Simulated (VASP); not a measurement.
# MnO (Fm-3m) in VASP: further runs

The runs below take MnO through single point, with LDA+U.

All numbers are computed with VASP 6.6.1; they aren't measurements. Logs are shortened: lines on timing, memory, paths and dates and some standing lists are left out, and cuts for length are marked.

## 1. Starting point

It takes space group Fm-3m (No. 225, cubic). Conventional cell: a = 4.444 Å, b = 4.444 Å, c = 4.444 Å, α = 90.00°, β = 90.00°, γ = 90.00°. Around Mn (site symmetry m-3m) lie 6 O at 2.22 Å. Around O (site symmetry m-3m) lie 6 Mn at 2.22 Å.

## 2. Single point, LDA+U, collinear spin, antiferromagnetic start

INCAR reads:

```
SYSTEM = MnO
ALGO = Normal ; EDIFF = 1E-7
ENCUT = 520 ; ISIF = 2
ISMEAR = 0 ; ISPIN = 2
LASPH = .True. ; LCHARG = .False.
LDAU = .True. ; LDAUJ = 0 0
LDAUL = 2 -1 ; LDAUPRINT = 1
LDAUTYPE = 2 ; LDAUU = 7 0
LMAXMIX = 4 ; LORBIT = 11
LREAL = .False. ; LWAVE = .False.
MAGMOM = 4 -4 0 0 ; NELM = 100
PREC = Accurate ; SIGMA = 0.05
```

KPOINTS reads:

```
k-points
0
Gamma
  7 7 7
  0 0 0
```

POSCAR reads:

```
MnO
1.0
    2.2220003300      2.2220003300      4.4440006600
    2.2220003300     -2.2220003300      0.0000000000
    2.2220003300      2.2220003300      0.0000000000
Mn O
2 2
Direct
    0.0000000000      0.0000000000      0.0000000000
    0.5000000000      0.5000000000      0.0000000000
    0.5000000000      0.0000000000      0.5000000000
    0.0000000000      0.5000000000      0.5000000000
```

Potentials or basis: VASP PAW LDA potentials, release 64 (Mn_pv, O).

Started as:

```
$ cat potpaw_LDA.64/Mn_pv/POTCAR potpaw_LDA.64/O/POTCAR > POTCAR
$ mpirun -np 1 vasp_std > vasp.out
```

OUTCAR:

```text
SYSTEM = MnO
   EDIFF = 1E-7
   ENCUT = 520
   ISIF = 2
   ISMEAR = 0
   ISPIN = 2
   LASPH = .True.
   LORBIT = 11
   LREAL = .False.
   NELM = 100
   PREC = Accurate

 ion  position               nearest neighbor table
   1  0.000  0.000  0.000-   4 2.22   3 2.22   4 2.22   4 2.22   4 2.22   3 2.22   2 3.14   2 3.14
                             2 3.14   2 3.14   2 3.14   2 3.14   2 3.14   2 3.14
   2  0.500  0.500  0.000-   3 2.22   3 2.22   4 2.22   3 2.22   3 2.22   4 2.22   1 3.14   1 3.14
                             1 3.14   1 3.14   1 3.14   1 3.14   1 3.14   1 3.14
   3  0.500  0.000  0.500-   2 2.22   1 2.22   2 2.22   2 2.22   2 2.22   1 2.22
   4  0.000  0.500  0.500-   1 2.22   1 2.22   2 2.22   1 2.22   1 2.22   2 2.22

  LATTYP: Found a simple tetragonal cell.
 ALAT       =     3.1423830023
 C/A-ratio  =     1.4142135624

  Lattice vectors:

 A1 = (   2.2220003300,  -2.2220003300,   0.0000000000)
 A2 = (   2.2220003300,   2.2220003300,   0.0000000000)
 A3 = (   0.0000000000,   0.0000000000,   4.4440006600)

Analysis of symmetry for initial positions (statically):
=====================================================================
 Subroutine PRICEL returns following result:

  LATTYP: Found a face centered cubic cell.
 ALAT       =     4.4440006600
[... 12 lines left out ...]
 Subroutine GETGRP returns: Found 16 space group operations
 (whereof 16 operations were pure point group operations)
 out of a pool of 16 trial point group operations.

The static configuration has the point symmetry D_4h.

Analysis of symmetry for dynamics (positions and initial velocities):
=====================================================================
 Subroutine PRICEL returns following result:

  LATTYP: Found a face centered cubic cell.
 ALAT       =     4.4440006600
[... 12 lines left out ...]
 Subroutine GETGRP returns: Found 16 space group operations
 (whereof 16 operations were pure point group operations)
 out of a pool of 16 trial point group operations.

The dynamic configuration has the point symmetry D_4h.

Analysis of structural, dynamic, and magnetic symmetry:
=====================================================================
 Subroutine PRICEL returns following result:

  LATTYP: Found a face centered cubic cell.
 ALAT       =     4.4440006600
[... 12 lines left out ...]
 Subroutine GETGRP returns: Found 16 space group operations
 (whereof 16 operations were pure point group operations)
 out of a pool of 16 trial point group operations.

The overall configuration has the point symmetry D_4h.

 Subroutine INISYM returns: Found 16 space group operations
 (whereof 16 operations are pure point group operations),
 and found     2 'primitive' translations

----------------------------------------------------------------------------------------

                                     Primitive cell

  volume of cell :      21.9413

  direct lattice vectors                    reciprocal lattice vectors
     2.222000330  0.000000000  2.222000330     0.225022469 -0.225022469  0.225022469
     2.222000330  2.222000330  0.000000000     0.225022469  0.225022469 -0.225022469
     0.000000000  2.222000330  2.222000330    -0.225022469  0.225022469  0.225022469

  length of vectors
     3.142383002  3.142383002  3.142383002     0.389750349  0.389750349  0.389750349

  position of ions in fractional coordinates (direct lattice)
[... 143 lines left out ...]

spin component  2

  0.0163  0.0000  0.0000 -0.0000 -0.0000
  0.0000  0.0174 -0.0000  0.0000 -0.0000
  0.0000 -0.0000  0.0626  0.0000 -0.0000
 -0.0000  0.0000  0.0000  0.0174  0.0000
 -0.0000 -0.0000 -0.0000  0.0000  0.0637

 occupancies and eigenvectors

  o =  0.0163  v =  0.0000  0.0000  0.0000  0.0000  0.0000  1.0000 -0.0000 -0.0000  0.0000  0.0000      0.0000  0.0000  0.0000  0.0000  0.0000  0.0000  0.0000  0.0000  0.0000  0.0000
  o =  0.0174  v =  0.0000  0.0000  0.0000  0.0000  0.0000 -0.0000  0.0065 -0.0000  1.0000 -0.0000      0.0000  0.0000  0.0000  0.0000  0.0000  0.0000  0.0000  0.0000  0.0000  0.0000
  o =  0.0174  v =  0.0000  0.0000  0.0000  0.0000  0.0000 -0.0000 -1.0000 -0.0000  0.0065 -0.0000      0.0000  0.0000  0.0000  0.0000  0.0000  0.0000  0.0000  0.0000  0.0000  0.0000
  o =  0.0626  v =  0.0000  0.0000  0.0000  0.0000  0.0000 -0.0000  0.0000 -1.0000 -0.0000 -0.0000      0.0000  0.0000  0.0000  0.0000  0.0000  0.0000  0.0000  0.0000  0.0000  0.0000
  o =  0.0637  v =  0.0000  0.0000  0.0000  0.0000  0.0000  0.0000 -0.0000  0.0000 -0.0000 -1.0000      0.0000  0.0000  0.0000  0.0000  0.0000  0.0000  0.0000  0.0000  0.0000  0.0000
  o =  0.9434  v =  0.0000  0.9883  0.0000 -0.1527 -0.0000  0.0000  0.0000  0.0000  0.0000  0.0000      0.0000  0.0000  0.0000  0.0000  0.0000  0.0000  0.0000  0.0000  0.0000  0.0000
  o =  0.9434  v =  0.0000  0.1527  0.0000  0.9883  0.0000  0.0000  0.0000  0.0000  0.0000  0.0000      0.0000  0.0000  0.0000  0.0000  0.0000  0.0000  0.0000  0.0000  0.0000  0.0000
  o =  0.9473  v =  1.0000  0.0000  0.0000  0.0000  0.0000  0.0000  0.0000  0.0000  0.0000  0.0000      0.0000  0.0000  0.0000  0.0000  0.0000  0.0000  0.0000  0.0000  0.0000  0.0000
  o =  0.9847  v =  0.0000 -0.0000  0.0000  0.0000 -1.0000  0.0000  0.0000  0.0000  0.0000  0.0000      0.0000  0.0000  0.0000  0.0000  0.0000  0.0000  0.0000  0.0000  0.0000  0.0000
  o =  0.9849  v =  0.0000  0.0000 -1.0000  0.0000 -0.0000  0.0000  0.0000  0.0000  0.0000  0.0000      0.0000  0.0000  0.0000  0.0000  0.0000  0.0000  0.0000  0.0000  0.0000  0.0000

atom =   2  type =  1  l = 2

 onsite density matrix

spin component  1

  0.0163  0.0000  0.0000 -0.0000 -0.0000
  0.0000  0.0174 -0.0000 -0.0000  0.0000
  0.0000 -0.0000  0.0626  0.0000  0.0000
 -0.0000 -0.0000  0.0000  0.0174  0.0000
 -0.0000  0.0000  0.0000  0.0000  0.0637

spin component  2

  0.9473 -0.0000  0.0000  0.0000  0.0000
 -0.0000  0.9434 -0.0000 -0.0000 -0.0000
  0.0000 -0.0000  0.9849 -0.0000 -0.0000
  0.0000 -0.0000 -0.0000  0.9434 -0.0000
  0.0000 -0.0000 -0.0000 -0.0000  0.9847

 occupancies and eigenvectors

  o =  0.0163  v =  1.0000 -0.0000 -0.0000  0.0000  0.0000  0.0000  0.0000  0.0000  0.0000  0.0000      0.0000  0.0000  0.0000  0.0000  0.0000  0.0000  0.0000  0.0000  0.0000  0.0000
  o =  0.0174  v =  0.0000  0.9998 -0.0000  0.0197 -0.0000  0.0000  0.0000  0.0000  0.0000  0.0000      0.0000  0.0000  0.0000  0.0000  0.0000  0.0000  0.0000  0.0000  0.0000  0.0000
  o =  0.0174  v = -0.0000 -0.0197 -0.0000  0.9998 -0.0000  0.0000  0.0000  0.0000  0.0000  0.0000      0.0000  0.0000  0.0000  0.0000  0.0000  0.0000  0.0000  0.0000  0.0000  0.0000
  o =  0.0626  v = -0.0000 -0.0000 -1.0000 -0.0000  0.0000  0.0000  0.0000  0.0000  0.0000  0.0000      0.0000  0.0000  0.0000  0.0000  0.0000  0.0000  0.0000  0.0000  0.0000  0.0000
  o =  0.0637  v =  0.0000 -0.0000 -0.0000 -0.0000 -1.0000  0.0000  0.0000  0.0000  0.0000  0.0000      0.0000  0.0000  0.0000  0.0000  0.0000  0.0000  0.0000  0.0000  0.0000  0.0000
  o =  0.9434  v =  0.0000  0.0000  0.0000  0.0000  0.0000  0.0000 -0.0257 -0.0000  0.9997 -0.0000      0.0000  0.0000  0.0000  0.0000  0.0000  0.0000  0.0000  0.0000  0.0000  0.0000
  o =  0.9434  v =  0.0000  0.0000  0.0000  0.0000  0.0000  0.0000 -0.9997 -0.0000 -0.0257 -0.0000      0.0000  0.0000  0.0000  0.0000  0.0000  0.0000  0.0000  0.0000  0.0000  0.0000
  o =  0.9473  v =  0.0000  0.0000  0.0000  0.0000  0.0000  1.0000  0.0000  0.0000  0.0000  0.0000      0.0000  0.0000  0.0000  0.0000  0.0000  0.0000  0.0000  0.0000  0.0000  0.0000
  o =  0.9847  v =  0.0000  0.0000  0.0000  0.0000  0.0000  0.0000 -0.0000 -0.0000  0.0000  1.0000      0.0000  0.0000  0.0000  0.0000  0.0000  0.0000  0.0000  0.0000  0.0000  0.0000
  o =  0.9849  v =  0.0000  0.0000  0.0000  0.0000  0.0000  0.0000  0.0000 -1.0000 -0.0000 -0.0000      0.0000  0.0000  0.0000  0.0000  0.0000  0.0000  0.0000  0.0000  0.0000  0.0000

 number of electron      38.0000005 magnetization       0.0000000

 Free energy of the ion-electron system (eV)
  ---------------------------------------------------
  ext. energy  EPLUGINS =         0.00000000
  ---------------------------------------------------
  free energy    TOTEN  =       -31.89166588 eV

  energy without entropy =      -31.89166588  energy(sigma->0) =      -31.89166588

 E-fermi :   6.3819     XC(G=0): -12.3296

 val. band max:        6.0294067420   @ k =   0.4286   0.4286   0.0000
 cond. band min:       7.4211143158   @ k =   0.0000   0.0000   0.0000
 fundamental gap:      1.3917075738
 Fermi energy:         6.3819343863

 spin component 1

 k-point     1 :       0.0000    0.0000    0.0000
  band No.  band energies     occupation
      1     -42.6320      1.00000
      2     -42.6091      1.00000
      3     -42.6091      1.00000
      4     -38.0509      1.00000
      5     -38.0207      1.00000
      6     -38.0207      1.00000
[... 1241 lines left out ...]
     22      11.6219      0.00000
     23      11.7642      0.00000

 [... further k-points ...]
[... 5 lines left out ...]
  --------------------------------------------------------------------------------------
  -------------------------------------------------------------------------------------
  Total       -1.1231484     -1.1231484     -1.2419154      0.0000000     -0.0000000      0.0000000
  in kB      -41.0067520    -41.0067520    -45.3429995      0.0000000     -0.0000000      0.0000000
  external PRESSURE =     -42.4521678 kB  Pullay stress =       0.0000000 kB

 VOLUME and BASIS-vectors are now :
 -----------------------------------------------------------------------------
  energy-cutoff  :      520.00
  volume of cell :       43.88
      direct lattice vectors                 reciprocal lattice vectors
     2.222000330  2.222000330  4.444000660     0.000000000  0.000000000  0.225022469
     2.222000330 -2.222000330  0.000000000     0.225022469 -0.225022469  0.000000000
     2.222000330  2.222000330  0.000000000     0.225022469  0.225022469 -0.225022469

 POSITION                                       TOTAL-FORCE (eV/Angst)
 -----------------------------------------------------------------------------------
      0.00000      0.00000      0.00000         0.000000     -0.000000     -0.000000
      2.22200      0.00000      2.22200        -0.000000      0.000000      0.000000
      2.22200      2.22200      2.22200         0.000000      0.000000     -0.000000
      2.22200      0.00000      0.00000        -0.000000     -0.000000     -0.000000
 -----------------------------------------------------------------------------------
    total drift:                               -0.000000     -0.000000     -0.000000

  FREE ENERGIE OF THE ION-ELECTRON SYSTEM (eV)
  ---------------------------------------------------
  free  energy   TOTEN  =       -31.8916658795 eV

  energy  without entropy=      -31.8916658795  energy(sigma->0) =      -31.89166588

 total charge

# of ion       s       p       d       tot
------------------------------------------
    1        0.218   6.193   4.961  11.371
    2        0.218   6.193   4.961  11.371
    3        1.541   3.443   0.000   4.984
    4        1.541   3.443   0.000   4.984
--------------------------------------------------
tot          3.517  19.272   9.922  32.710

 magnetization (x)

# of ion       s       p       d       tot
------------------------------------------
    1        0.026   0.026   4.615   4.667
    2       -0.026  -0.026  -4.615  -4.667
    3       -0.006  -0.033   0.000  -0.039
    4        0.006   0.033   0.000   0.039
--------------------------------------------------
tot         -0.000   0.000   0.000  -0.000
```

Wall time 39 s (1 thread of Intel Xeon Platinum 8559C (Emerald Rapids), shared host); peak memory 0.18 GiB.

The run converged, but a check on its numbers failed (symmetry, net force, bounds or a known fault of this set-up), so they aren't taken as properties of the crystal.

Caveat: the result breaks the symmetry of the cell; an odd mesh through Γ misses points on the zone boundary, where band edges often lie.

## 3. Single point, LDA+U, collinear spin, zero start

This run uses another cell than the first one: it holds 2 atoms, not 4.

INCAR reads:

```
PREC = Accurate ; ENCUT = 520
EDIFF = 1E-6 ; ISMEAR = 0
SIGMA = 0.05 ; LREAL = False
LASPH = True ; NELM = 150
ALGO = Fast ; ISIF = 2
LWAVE = False ; LCHARG = True
ISPIN = 2 ; MAGMOM = 0 0
LORBIT = 11 ; LMAXMIX = 4
LDAU = True ; LDAUTYPE = 2
LDAUL = 2 -1 ; LDAUU = 7 0
LDAUJ = 0 0 ; LDAUPRINT = 1
GGA = CA ; LELF = True
LVHAR = True ; NBANDS = 20
```

KPOINTS reads:

```
Automatic mesh
0
Gamma
  7 7 7
```

POSCAR reads:

```
MnO
1.0
    0.0000000000      2.2220003300      2.2220003300
    2.2220003300      0.0000000000      2.2220003300
    2.2220003300      2.2220003300      0.0000000000
Mn O
1 1
Direct
    0.0000000000      0.0000000000      0.0000000000
    0.5000000000      0.5000000000      0.5000000000
```

Potentials or basis: VASP PAW LDA potentials, release 64 (Mn_pv, O).

Started as:

```
$ cat potpaw_LDA.64/Mn_pv/POTCAR potpaw_LDA.64/O/POTCAR > POTCAR
$ mpirun -np 1 vasp_std > vasp.out
```

Run time: 12 s. Hardware: 1 thread of Intel Xeon Platinum 8559C (Emerald Rapids), shared host; peak memory 0.13 GiB.

Results (log left out):

```yaml
Free_energy: -10.3898 eV
Pressure: -35.2 GPa
Band_gap_on_the_k_mesh: none (metal or under the smearing width)
Net_moment: 0.00 μB per cell
Valence_electrons_inside_the_program's_atomic_spheres: Mn 11.40; O 4.92
```

Levels at points of the mesh, in eV from the Fermi level:
Spin up:
| k point | band 7 | band 8 | band 9 | band 10 | band 11 | band 12 | band 13 | band 14 |
| --- | --- | --- | --- | --- | --- | --- | --- | --- |
| (0.00, 0.00, 0.00) | -1.75 | -1.27 | -1.27 | -1.27 | 2.16 | 3.48 | 3.48 | 16.52 |
Spin down:
| k point | band 6 | band 7 | band 8 | band 9 | band 10 | band 11 | band 12 | band 13 | band 14 | band 15 |
| --- | --- | --- | --- | --- | --- | --- | --- | --- | --- | --- |
| (0.00, 0.00, 0.00) | -1.75 | -1.75 | -1.27 | -1.27 | -1.27 | 2.16 | 3.48 | 3.48 | 16.52 | 18.20 |

Eigenvalues of the final occupation matrices:
| site | spin | trace | eigenvalues |
| --- | --- | --- | --- |
| site 1 d | 1 | 2.54 | 0.08 0.08 0.79 0.79 0.79 |
| site 1 d | 2 | 2.54 | 0.08 0.08 0.79 0.79 0.79 |

Caveat: the pressure on the cell as given is tens of GPa.

## 4. Single point, LDA+U, collinear spin, random start

This run uses another cell than the first one: it holds 2 atoms, not 4.

INCAR reads:

```
  PREC = Accurate
  ENCUT = 520
  EDIFF = 1E-7
  ISMEAR = 0
  SIGMA = 0.05
  LREAL = F
  LASPH = T
  NELM = 150
  ALGO = Normal
  ISIF = 2
  LWAVE = F
  LCHARG = F
  ISPIN = 2
  MAGMOM = 3.16 0
  LORBIT = 11
  LMAXMIX = 4
  LDAU = T
  LDAUTYPE = 2
  LDAUL = 2 -1
  LDAUU = 7 0
  LDAUJ = 0 0
  LDAUPRINT = 1
  GGA = CA
```

KPOINTS is that of step 3.

POSCAR is that of step 3.

Started as:

```
$ cat potpaw_LDA.64/Mn_pv/POTCAR potpaw_LDA.64/O/POTCAR > POTCAR
$ mpirun -np 1 vasp_std > vasp.out
```

Wall time 7 s (1 thread of Intel Xeon Platinum 8559C (Emerald Rapids), shared host); peak memory 0.13 GiB.

Results (log left out):

```
Free energy                                           : -15.9185 eV
Pressure                                              : -3.2 GPa
Band gap on the k mesh                                : 0.89 eV, indirect (least direct gap 2.73 eV)
Net moment                                            : 5.00 μB per cell
Site moments                                          : Mn +4.67; O +0.12 μB
Valence electrons inside the program's atomic spheres : Mn 11.38; O 4.98
```

Levels at points of the mesh, in eV from the valence-band top:
Spin up:
| k point | band 8 | band 9 | band 10 | band 11 | band 12 | band 13 | band 14 | band 15 |
| --- | --- | --- | --- | --- | --- | --- | --- | --- |
| (0.00, 0.00, 0.00) | -4.60 | -4.60 | -2.16 | -2.16 | -2.16 | 0.89 | 15.09 | 16.20 |
Spin down:
| k point | band 3 | band 4 | band 5 | band 6 | band 7 | band 8 | band 9 | band 10 | band 11 | band 12 |
| --- | --- | --- | --- | --- | --- | --- | --- | --- | --- | --- |
| (0.00, 0.00, 0.00) | -44.01 | -18.07 | -1.84 | -1.84 | -1.84 | 1.97 | 4.65 | 4.65 | 4.65 | 5.34 |

Eigenvalues of the final occupation matrices:
```
    site  spin  trace               eigenvalues
site 1 d     1   4.81  0.95 0.95 0.95 0.98 0.98
site 1 d     2   0.18  0.02 0.02 0.02 0.06 0.06
```

Caveat: an odd mesh through Γ misses points on the zone boundary, where band edges often lie; a cell with one magnetic atom can't hold antiferromagnetic order, which such compounds often take.
